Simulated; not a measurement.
Crystal: Sr2NCl.

```
CELL_PARAMETERS angstrom
1.94430 1.12254 6.96590
-1.94430 1.12254 6.96590
0.00000 -2.24508 6.96590
ATOMIC_POSITIONS crystal
Sr 0.76920 0.76920 0.76920
Sr 0.23080 0.23080 0.23080
Cl 0.00000 0.00000 0.00000
N 0.50000 0.50000 0.50000
```

```yaml
Program: an electronic-structure code
Task: single point
Functional: PBE
Potentials_or_basis: built-in PAW
Cutoff: "420 eV (not typed: the program's choice for these potentials)"
k_mesh: 8 × 8 × 8
Occupations: fermi-dirac, width 0.05 eV
Spin: no spin polarisation
```

On this cell: pressure 1.4 GPa; largest force 0.073 eV/Å; band gap on the k mesh 1.85 eV, direct.

The same run follows on a disturbed copy (atoms moved at random, drawn with an rms of 0.05 Å):

```
Sr Cl N
1.0
     1.94430    1.12254    6.96590
    -1.94430    1.12254    6.96590
     0.00000   -2.24508    6.96590
Sr Cl N
2 1 1
Direct
  0.75754 0.77904 0.77021
  0.23269 0.23718 0.22412
  0.02022 0.99166 0.99315
  0.49342 0.50050 0.50903
```

Question: What changes?

Answer: The energy moves by +3.5 meV/atom; pressure 1.3 GPa; largest force 0.301 eV/Å; band gap on the k mesh 1.80 eV, direct.

Forces on the atoms (eV/Å):
```
Sr   0.128  0.031  0.271
Sr  -0.007 -0.099 -0.104
Cl  -0.128 -0.054 -0.095
N    0.007  0.122 -0.072
```

Stress tensor (GPa, compression positive):
```
 1.18  0.11 -0.10
 0.11  1.06 -0.13
-0.10 -0.13  1.76
```

A k mesh can miss the band edges.

Of two timed runs behind this (PBE single point; inputs of 4 atoms), the shorter took 2.1 s of wall time and the longer 12 s, on 2 threads of Intel Xeon 6975P-C (Granite Rapids). Launch command: `dft run input.yaml --threads 2 --pin off --max-ram 5120MiB --backend cpu --events-out ev --progress --plain --runs-dir out`. The hosts were shared with other jobs. The program was a development build.
